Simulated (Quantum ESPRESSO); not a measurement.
# LiO (Pm-3m) in Quantum ESPRESSO: reference runs

Reference runs on LiO: the cell as given and a disturbed copy.

Everything below comes from runs of Quantum ESPRESSO 7.5. Logs are shortened: lines on timing, memory, paths and dates and some standing lists are left out, and cuts for length are marked.

**1. The structure**

The structure is cubic, space group Pm-3m (No. 221). The conventional cell has a = 2.538 Å, b = 2.538 Å, c = 2.538 Å, α = 90.00°, β = 90.00°, γ = 90.00°. O (site symmetry m-3m) has 8 Li at 2.20 Å as nearest neighbours. Around Li (site symmetry m-3m) lie 8 O at 2.20 Å.

The cell comes from a database or a generator and needn't be the stable form of this composition.

**2. Single point, PBE**

File pw.in:

```
&CONTROL
  calculation = 'scf'
  prefix = 'pwscf'
  outdir = './tmp'
  pseudo_dir = './pseudo'
  tprnfor = .true.
  tstress = .true.
  disk_io = 'nowf'
/
&SYSTEM
  ibrav = 0
  nat = 2
  ntyp = 2
  ecutwfc = 55
  ecutrho = 440
  nbnd = 10
  occupations = 'smearing'
  smearing = 'fd'
  degauss = 0.00367493
/
&ELECTRONS
  conv_thr = 4d-10
  electron_maxstep = 120
  mixing_beta = 0.5
/
ATOMIC_SPECIES
O     15.9990 O.pbe-n-kjpaw_psl.0.1.UPF
Li     6.9400 li_pbe_v1.4.uspp.F.UPF
CELL_PARAMETERS angstrom
   2.5381210000    0.0000000000    0.0000000000
   0.0000000000    2.5381210000    0.0000000000
   0.0000000000    0.0000000000    2.5381210000
ATOMIC_POSITIONS crystal
O      0.0000000000    0.0000000000    0.0000000000
Li     0.5000000000    0.5000000000    0.5000000000
K_POINTS automatic
10 10 10 0 0 0
```

Potentials or basis: SSSP 1.3 efficiency PBE.

Run with:

```console
$ OMP_NUM_THREADS=1 pw.x -in pw.in > pw.out
```

pw.out:

```text
This program is part of the open-source Quantum ESPRESSO suite
     for quantum simulation of materials; please cite
         "P. Giannozzi et al., J. Phys.:Condens. Matter 21 395502 (2009);
         "P. Giannozzi et al., J. Phys.:Condens. Matter 29 465901 (2017);
         "P. Giannozzi et al., J. Chem. Phys. 152 154105 (2020);
     in publications or presentations arising from this work. More details at

     file O.pbe-n-kjpaw_psl.0.1.UPF: wavefunction(s)  2P renormalized
     Message from routine setup:
     using ibrav=0 with symmetry is DISCOURAGED, use correct ibrav instead

     G-vector sticks info
     --------------------
     sticks:   dense  smooth     PW     G-vecs:    dense   smooth      PW
     Sum         797     405    137                17077     6043    1189

     Using Slab Decomposition

     bravais-lattice index     =            0
     lattice parameter (alat)  =       4.7964  a.u.
     unit-cell volume          =     110.3401 (a.u.)^3
     number of atoms/cell      =            2
     number of atomic types    =            2
     number of electrons       =         9.00
     number of Kohn-Sham states=           10
     kinetic-energy cutoff     =      55.0000  Ry
     charge density cutoff     =     440.0000  Ry
     scf convergence threshold =      4.0E-10
     mixing beta               =       0.5000
     number of iterations used =            8  plain     mixing
     Exchange-correlation=  SLA  PW   PBX  PBC
                           (   1   4   3   4   0   0   0)

     celldm(1)=   4.796354  celldm(2)=   0.000000  celldm(3)=   0.000000
     celldm(4)=   0.000000  celldm(5)=   0.000000  celldm(6)=   0.000000

     crystal axes: (cart. coord. in units of alat)
               a(1) = (   1.000000   0.000000   0.000000 )
               a(2) = (   0.000000   1.000000   0.000000 )
               a(3) = (   0.000000   0.000000   1.000000 )

     reciprocal axes: (cart. coord. in units 2 pi/alat)
               b(1) = (  1.000000  0.000000  0.000000 )
               b(2) = (  0.000000  1.000000  0.000000 )
               b(3) = (  0.000000  0.000000  1.000000 )

     PseudoPot. # 1 for O  read from file:
     O.pbe-n-kjpaw_psl.0.1.UPF
     Pseudo is Projector augmented-wave + core cor, Zval =  6.0
     Generated using "atomic" code by A. Dal Corso  v.5.0.99 svn rev. 10869
     Shape of augmentation charge: BESSEL
     Using radial grid of 1095 points,  4 beta functions with:
                l(1) =   0
                l(2) =   0
                l(3) =   1
                l(4) =   1
     Q(r) pseudized with 0 coefficients

     PseudoPot. # 2 for Li read from file:
     li_pbe_v1.4.uspp.F.UPF
     Pseudo is Ultrasoft, Zval =  3.0
     Generated by new atomic code, or converted to UPF format
     Using radial grid of  751 points,  5 beta functions with:
                l(1) =   0
                l(2) =   0
                l(3) =   0
                l(4) =   1
                l(5) =   1
     Q(r) pseudized with 10 coefficients,  rinner =    1.150   1.150   1.150

     atomic species   valence    mass     pseudopotential
     O                 6.00    15.99900     O ( 1.00)
     Li                3.00     6.94000     Li( 1.00)

     48 Sym. Ops., with inversion, found

   Cartesian axes

     site n.     atom                  positions (alat units)
         1        O      tau(   1) = (   0.0000000   0.0000000   0.0000000  )
         2        Li     tau(   2) = (   0.5000000   0.5000000   0.5000000  )

     number of k points=    56  Fermi-Dirac smearing, width (Ry)=  0.0037
                       cart. coord. in units 2pi/alat
        k(    1) = (   0.0000000   0.0000000   0.0000000), wk =   0.0020000
        k(    2) = (   0.0000000   0.0000000   0.1000000), wk =   0.0120000
        k(    3) = (   0.0000000   0.0000000   0.2000000), wk =   0.0120000
        k(    4) = (   0.0000000   0.0000000   0.3000000), wk =   0.0120000
        k(    5) = (   0.0000000   0.0000000   0.4000000), wk =   0.0120000
        k(    6) = (   0.0000000   0.0000000  -0.5000000), wk =   0.0060000
[... 48 lines left out ...]
        k(   55) = (   0.4000000  -0.5000000  -0.5000000), wk =   0.0120000
        k(   56) = (  -0.5000000  -0.5000000  -0.5000000), wk =   0.0020000

     Dense  grid:    17077 G-vectors     FFT dimensions: (  36,  36,  36)

     Smooth grid:     6043 G-vectors     FFT dimensions: (  24,  24,  24)

     Check: negative core charge=   -0.000001

     Initial potential from superposition of free atoms

     starting charge       8.5493, renormalised to       9.0000
     Starting wfcs are    9 randomized atomic wfcs +    1 random wfcs

     Self-consistent Calculation

     iteration #  1     ecut=    55.00 Ry     beta= 0.50
     Davidson diagonalization with overlap
     ethr =  1.00E-02,  avg # of iterations =  4.5

     Threshold (ethr) on eigenvalues was too large:
     Diagonalizing with lowered threshold

     Davidson diagonalization with overlap
     ethr =  3.52E-04,  avg # of iterations =  1.7

     total energy              =     -56.13562813 Ry
     estimated scf accuracy    <       0.03366901 Ry

     iteration #  2     ecut=    55.00 Ry     beta= 0.50
     Davidson diagonalization with overlap
     ethr =  3.74E-04,  avg # of iterations =  1.0

     total energy              =     -56.13513253 Ry
     estimated scf accuracy    <       0.00446663 Ry

     iteration #  3     ecut=    55.00 Ry     beta= 0.50
     Davidson diagonalization with overlap
     ethr =  4.96E-05,  avg # of iterations =  1.8

     total energy              =     -56.13528213 Ry
     estimated scf accuracy    <       0.00053409 Ry

     iteration #  4     ecut=    55.00 Ry     beta= 0.50
     Davidson diagonalization with overlap
     ethr =  5.93E-06,  avg # of iterations =  2.4

     total energy              =     -56.13538373 Ry
     estimated scf accuracy    <       0.00000539 Ry

     iteration #  5     ecut=    55.00 Ry     beta= 0.50
     Davidson diagonalization with overlap
     ethr =  5.99E-08,  avg # of iterations =  3.3

     total energy              =     -56.13538812 Ry
     estimated scf accuracy    <       0.00000024 Ry

     iteration #  6     ecut=    55.00 Ry     beta= 0.50
     Davidson diagonalization with overlap
     ethr =  2.70E-09,  avg # of iterations =  2.8

     total energy              =     -56.13538823 Ry
     estimated scf accuracy    <          7.4E-09 Ry

     iteration #  7     ecut=    55.00 Ry     beta= 0.50
     Davidson diagonalization with overlap
     ethr =  8.22E-11,  avg # of iterations =  3.2

     total energy              =     -56.13538824 Ry
     estimated scf accuracy    <          2.2E-09 Ry

     iteration #  8     ecut=    55.00 Ry     beta= 0.50
     Davidson diagonalization with overlap
     ethr =  2.39E-11,  avg # of iterations =  1.7

     End of self-consistent calculation

          k = 0.0000 0.0000 0.0000 (   751 PWs)   bands (ev):

   -39.8347 -14.1266   3.2792   3.2792   3.2792  12.1120  20.6237  24.1412
    24.1412  24.1412

          k = 0.0000 0.0000 0.1000 (   751 PWs)   bands (ev):

   -39.8296 -14.0564   2.8029   3.3309   3.3309  12.3358  19.9031  20.8542
    24.0201  24.0201

          k = 0.0000 0.0000 0.2000 (   763 PWs)   bands (ev):

   -39.8163 -13.8649   1.6902   3.4691   3.4691  12.7379  18.9542  21.5445
    23.6759  23.6759

          k = 0.0000 0.0000 0.3000 (   759 PWs)   bands (ev):

   -39.7998 -13.6100   0.4856   3.6463   3.6463  12.9661  18.4022  22.6881
    23.2018  23.2018

          k = 0.0000 0.0000 0.4000 (   772 PWs)   bands (ev):

   -39.7864 -13.3864  -0.4051   3.7951   3.7951  12.9948  18.1948  22.7851
    22.7851  24.2530

          k = 0.0000 0.0000-0.5000 (   756 PWs)   bands (ev):

   -39.7813 -13.2962  -0.7319   3.8534   3.8534  12.9780  18.1527  22.6195
    22.6195  25.6786
[... 51 lines left out ...]
          k = 0.0000 0.3000 0.4000 (   758 PWs)   bands (ev):

   -39.7563 -12.7815  -0.0597   0.9862   4.0632  15.5510  16.9253  17.9876
    24.3830  25.2066

          k = 0.0000 0.3000-0.5000 (   762 PWs)   bands (ev):

   -39.7517 -12.6797  -0.3916   1.0430   4.1095  15.7015  16.6143  18.0790
    24.4984  24.8201

          k = 0.0000 0.4000 0.4000 (   758 PWs)   bands (ev):

   -39.7448 -12.5170   0.0744   0.0893   4.1697  16.0299  16.5928  17.5553
    24.1187  25.3081

          k = 0.0000 0.4000-0.5000 (   766 PWs)   bands (ev):

   -39.7404 -12.4097  -0.2521   0.1374   4.2110  15.7457  16.8640  17.5639
    23.5868  25.7685

          k = 0.0000-0.5000-0.5000 (   768 PWs)   bands (ev):

   -39.7360 -12.3000  -0.1972  -0.1972   4.2505  15.4169  17.4086  17.4086
    22.9664  26.5665

          k = 0.1000 0.1000 0.1000 (   766 PWs)   bands (ev):

   -39.8196 -13.9132   2.8642   2.9270   2.9270  12.8406  19.8193  19.8193
    23.6920  26.0814

          k = 0.1000 0.1000 0.2000 (   759 PWs)   bands (ev):

   -39.8067 -13.7162   1.7935   2.9983   3.0903  13.3394  18.8685  20.0173
    23.5000  25.8601

          k = 0.1000 0.1000 0.3000 (   756 PWs)   bands (ev):

   -39.7907 -13.4540   0.5889   3.1391   3.3011  13.6806  18.2159  20.1945
    23.3166  25.7003

          k = 0.1000 0.1000 0.4000 (   763 PWs)   bands (ev):

   -39.7777 -13.2237  -0.3036   3.2564   3.4797  13.7820  17.9164  20.2432
    23.1738  25.8049

          k = 0.1000 0.1000-0.5000 (   764 PWs)   bands (ev):

   -39.7727 -13.1307  -0.6314   3.3020   3.5500  13.7868  17.8396  20.2314
    23.1213  25.9510

          k = 0.1000 0.2000 0.2000 (   756 PWs)   bands (ev):
[... 24 lines left out ...]
          k = 0.1000 0.3000 0.4000 (   758 PWs)   bands (ev):

   -39.7523 -12.7062   0.0236   1.0681   3.6811  15.6059  16.6912  17.5866
    24.4388  25.5991

          k = 0.1000 0.3000-0.5000 (   772 PWs)   bands (ev):

   -39.7477 -12.6049  -0.3053   1.1280   3.7386  15.7230  16.3902  17.5875
    24.7580  25.1627

          k = 0.1000 0.4000 0.4000 (   757 PWs)   bands (ev):

   -39.7409 -12.4450   0.1785   0.1810   3.8159  15.7960  16.4022  17.1817
    24.3977  25.5545

          k = 0.1000 0.4000-0.5000 (   762 PWs)   bands (ev):

   -39.7365 -12.3391  -0.1489   0.2412   3.8688  15.4933  16.6117  17.1365
    24.0097  25.9806

          k = 0.1000-0.5000-0.5000 (   752 PWs)   bands (ev):

   -39.7322 -12.2313  -0.0872  -0.0872   3.9199  15.1615  16.9912  16.9912
    23.4924  26.7759

          k = 0.2000 0.2000 0.2000 (   754 PWs)   bands (ev):

   -39.7822 -13.3056   1.9166   2.1827   2.1827  14.5267  18.3217  18.3217
    23.3604  28.4266

          k = 0.2000 0.2000 0.3000 (   764 PWs)   bands (ev):

   -39.7674 -13.0299   0.8957   2.1358   2.4670  14.9810  17.5321  17.8740
    23.6160  27.3702

          k = 0.2000 0.2000 0.4000 (   763 PWs)   bands (ev):

   -39.7553 -12.7874   0.0175   2.2269   2.7134  15.1619  17.0448  17.4331
    24.1308  26.8021

          k = 0.2000 0.2000-0.5000 (   764 PWs)   bands (ev):

   -39.7507 -12.6893  -0.3075   2.2635   2.8118  15.1866  16.8938  17.2470
    24.4520  26.6381

          k = 0.2000 0.3000 0.3000 (   757 PWs)   bands (ev):

   -39.7532 -12.7485   1.0323   1.1934   2.5571  15.4124  16.8368  17.0305
    24.0179  27.1908

          k = 0.2000 0.3000 0.4000 (   757 PWs)   bands (ev):

   -39.7417 -12.5010   0.2487   1.2871   2.7584  15.5927  16.0945  16.6143
    24.7465  26.5586

          k = 0.2000 0.3000-0.5000 (   760 PWs)   bands (ev):

   -39.7373 -12.4009  -0.0695   1.3513   2.8427  15.6241  15.8117  16.4722
    25.3782  26.1018

          k = 0.2000 0.4000 0.4000 (   758 PWs)   bands (ev):

   -39.7306 -12.2490   0.4220   0.4752   2.9459  15.1985  15.8207  16.2047
    25.1892  26.2323

          k = 0.2000 0.4000-0.5000 (   756 PWs)   bands (ev):

   -39.7264 -12.1472   0.1354   0.5269   3.0245  14.8808  15.8568  16.0685
    25.1737  26.4876

          k = 0.2000-0.5000-0.5000 (   752 PWs)   bands (ev):

   -39.7222 -12.0446   0.2169   0.2169   3.1011  14.5475  15.9190  15.9190
    24.8499  27.2656

          k = 0.3000 0.3000 0.3000 (   750 PWs)   bands (ev):

   -39.7396 -12.4715   1.1170   1.5479   1.5479  15.4548  16.1064  16.1064
    24.4635  28.1123

          k = 0.3000 0.3000 0.4000 (   761 PWs)   bands (ev):

   -39.7285 -12.2285   0.5418   1.4403   1.8624  15.3212  15.3372  15.5838
    25.3364  27.6154

          k = 0.3000 0.3000-0.5000 (   764 PWs)   bands (ev):

   -39.7243 -12.1303   0.2444   1.4878   1.9903  15.0132  15.2605  15.4021
    26.1832  27.4741

          k = 0.3000 0.4000 0.4000 (   754 PWs)   bands (ev):

   -39.7179 -11.9898   0.7446   0.8750   1.9545  14.5215  14.9880  15.0024
    26.1128  27.3044

          k = 0.3000 0.4000-0.5000 (   748 PWs)   bands (ev):

   -39.7138 -11.8936   0.5205   0.9114   2.0589  14.1970  14.8195  14.8220
    26.6774  27.0965

          k = 0.3000-0.5000-0.5000 (   744 PWs)   bands (ev):

   -39.7098 -11.7983   0.6320   0.6320   2.1585  13.8733  14.6275  14.6275
    26.5228  27.7846

          k = 0.4000 0.4000 0.4000 (   753 PWs)   bands (ev):

   -39.7076 -11.7638   0.9899   1.2356   1.2356  14.0295  14.0295  14.2535
    26.9544  28.2581

          k = 0.4000 0.4000-0.5000 (   756 PWs)   bands (ev):

   -39.7037 -11.6730   0.8664   1.1921   1.3841  13.6557  13.8750  13.9407
    27.7071  28.1705

          k = 0.4000-0.5000-0.5000 (   740 PWs)   bands (ev):

   -39.6998 -11.5844   1.0085   1.0085   1.4343  13.3797  13.5959  13.5959
    27.9043  28.1546

          k =-0.5000-0.5000-0.5000 (   720 PWs)   bands (ev):

   -39.6960 -11.4987   1.1645   1.1645   1.1645  13.2013  13.2013  13.2013
    28.2869  28.4452

     the Fermi energy is     3.4657 ev

!    total energy              =     -56.13538824 Ry
     estimated scf accuracy    <          1.3E-11 Ry
     smearing contrib. (-TS)   =      -0.00105067 Ry
     internal energy E=F+TS    =     -56.13433756 Ry

     The total energy is F=E-TS. E is the sum of the following terms:
     one-electron contribution =     -12.87982462 Ry
     hartree contribution      =       9.68065651 Ry
     xc contribution           =     -10.75762465 Ry
     ewald contribution        =     -32.63897865 Ry
     one-center paw contrib.   =      -9.53856615 Ry

     convergence has been achieved in   8 iterations

     Forces acting on atoms (cartesian axes, Ry/au):

     atom    1 type  1   force =     0.00000000    0.00000000    0.00000000
     atom    2 type  2   force =     0.00000000    0.00000000    0.00000000

     Total force =     0.000000     Total SCF correction =     0.000000

     Computing stress (Cartesian axis) and pressure

          total   stress  (Ry/bohr**3)                   (kbar)     P=      -44.74
  -0.00030412   0.00000000   0.00000000          -44.74        0.00        0.00
   0.00000000  -0.00030412   0.00000000            0.00      -44.74        0.00
   0.00000000   0.00000000  -0.00030412            0.00        0.00      -44.74

=------------------------------------------------------------------------------=
   JOB DONE.
=------------------------------------------------------------------------------=
```

Run time: 5 s. Hardware: 1 thread of Arm Neoverse V2, shared host; peak memory 0.05 GiB.

What came out:

```yaml
Free_energy: -763.7609 eV
Pressure: -4.5 GPa
Band_gap_on_the_k_mesh: none (metal or under the smearing width)
```

Levels at points of the mesh, in eV from the Fermi level:
```tsv
k point	band 1	band 2	band 3	band 4	band 5	band 6	band 7	band 8	band 9
(0.00, 0.00, 0.00)	-43.30	-17.59	-0.19	-0.19	-0.19	8.65	17.16	20.68	20.68
(0.00, 0.00, -0.50)	-43.25	-16.76	-4.20	0.39	0.39	9.51	14.69	19.15	19.15
(0.00, -0.50, -0.50)	-43.20	-15.77	-3.66	-3.66	0.78	11.95	13.94	13.94	19.50
(-0.50, -0.50, -0.50)	-43.16	-14.96	-2.30	-2.30	-2.30	9.74	9.74	9.74	24.82
```

Caveat: an odd number of electrons without spin polarisation forces a metal; a magnetic or distorted state may lie lower.

**3. Single point, PBE (atoms moved at random, drawn with an rms of 0.05 Å)**

pw.in, as its differences from that of step 2:

```diff
@@ -33,4 +33,4 @@
 ATOMIC_POSITIONS crystal
-O      0.0000000000    0.0000000000    0.0000000000
-Li     0.5000000000    0.5000000000    0.5000000000
+O     -0.0054830000    0.0090780000   -0.0002920000
+Li     0.4806940000    0.4933580000    0.5023150000
 K_POINTS automatic
```

Potentials or basis: SSSP 1.3 efficiency PBE.

Run with:

```console
$ OMP_NUM_THREADS=1 pw.x -in pw.in > pw.out
```

Run time: 36 s. Hardware: 1 thread of Arm Neoverse V2, shared host; peak memory 0.1 GiB.

The run converged. Its results:

| Quantity | Value |
| --- | --- |
| Free energy | -763.7592 eV |
| Pressure | -4.4 GPa |
| Largest force | 0.062 eV/Å |
| Band gap on the k mesh | none (metal or under the smearing width) |

Forces in eV/Å, atoms in the order of the input:
```
O   -0.041 -0.046  0.008
Li   0.041  0.046 -0.008
```

Stress tensor (GPa, compression positive):
```
-4.40  0.10 -0.02
 0.10 -4.42 -0.02
-0.02 -0.02 -4.34
```

Levels at points of the mesh, in eV from the Fermi level:
| k point | band 2 | band 3 | band 4 | band 5 | band 6 | band 7 |
| --- | --- | --- | --- | --- | --- | --- |
| (0.00, 0.00, 0.00) | -17.59 | -0.19 | -0.19 | -0.18 | 8.64 | 17.13 |
| (0.00, 0.00, -0.50) | -16.76 | -4.20 | 0.39 | 0.39 | 9.52 | 14.66 |
| (0.00, -0.50, -0.50) | -15.77 | -3.66 | -3.66 | 0.78 | 11.90 | 13.95 |
| (-0.50, -0.50, -0.50) | -14.96 | -2.30 | -2.30 | -2.30 | 9.74 | 9.75 |
| (-0.50, 0.00, 0.00) | -16.76 | -4.20 | 0.39 | 0.39 | 9.52 | 14.68 |
| (0.00, -0.50, 0.00) | -16.76 | -4.20 | 0.39 | 0.39 | 9.52 | 14.68 |
| (-0.50, 0.00, 0.50) | -15.77 | -3.66 | -3.66 | 0.78 | 11.91 | 13.95 |
| (-0.50, 0.50, 0.00) | -15.77 | -3.66 | -3.66 | 0.78 | 11.86 | 13.95 |

Caveat: an odd number of electrons without spin polarisation forces a metal; a magnetic or distorted state may lie lower.
